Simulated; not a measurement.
Ba2HfO4 (I4/mmm) from a database of computed structures, relaxed with r2SCAN: the symmetry is I4/mmm (No. 139, tetragonal); a = 4.167 Å, c = 13.481 Å in the conventional setting, 16.72 Å³ an atom. Ba has 9 O at 2.65–2.95 Å; Hf has 6 O at 2.08–2.10 Å; O has 2 Hf at 2.08 Å and 4 Ba at 2.88 Å; O has 1 Hf at 2.10 Å and 5 Ba at 2.65–2.95 Å. The primitive cell holds 7 atoms in 117.01 Å³. (Simulation; spin polarisation is off.)

Computed values: HSE06 (6×6×6) gives a least gap of 4.85 eV and a least direct gap of 5.05 eV. PBEsol's static dielectric constant, on its own cell and averaged over directions, is 36.1.

(1) What is the density?

(2) At what wavelength does absorption set in by HSE06, excitons left aside?

(3) As a gate dielectric 2 nm thick, what equivalent oxide thickness and capacitance would it have, with 3.9 for amorphous SiO₂?

## Answers

(1) The cell holds 2 Ba, 1 Hf, 4 O: M = 2×137.327 + 1×178.490 + 4×15.999 = 517.14 u in V = 117.01 Å³. ρ = 1.66054 × M/V = 1.66054 × 517.14/117.01 = 7.339 g/cm³, for the static r2SCAN lattice.

(2) λ = 1239.84 eV nm/E: 256 nm for the least gap, where it needs phonons and is weak, and 246 nm for direct transitions. That lies in the ultraviolet, so by this gap the crystal is transparent to visible light.

(3) EOT = t × 3.9/κ = 2 × 3.9/36.1 = 0.22 nm; C/A = ε₀κ/t = 8.854 × 36.1/2 = 159.8 fF/µm². This takes the ideal crystal's mean κ, without interface layers; the tensor is anisotropic (20.1, 44.1, 44.1), so an oriented film differs.

No spin-orbit coupling is included; it can move band edges with weight on the heavy atoms by tenths of an eV.

Wall times: PBE band structure (7 atoms), 8.5 s; PBE relaxation (7 atoms), 45 s; PBEsol relaxation (7 atoms), 47 s; r2SCAN relaxation (7 atoms), 70 s; HSE06 single point (7 atoms), 7.3 min; PBEsol phonon run, 7.7 min. They ran on 4 threads of Arm Neoverse V2. The times give a sense of scale, and aren't a controlled comparison. The hosts were shared with other jobs. The program was a development build.
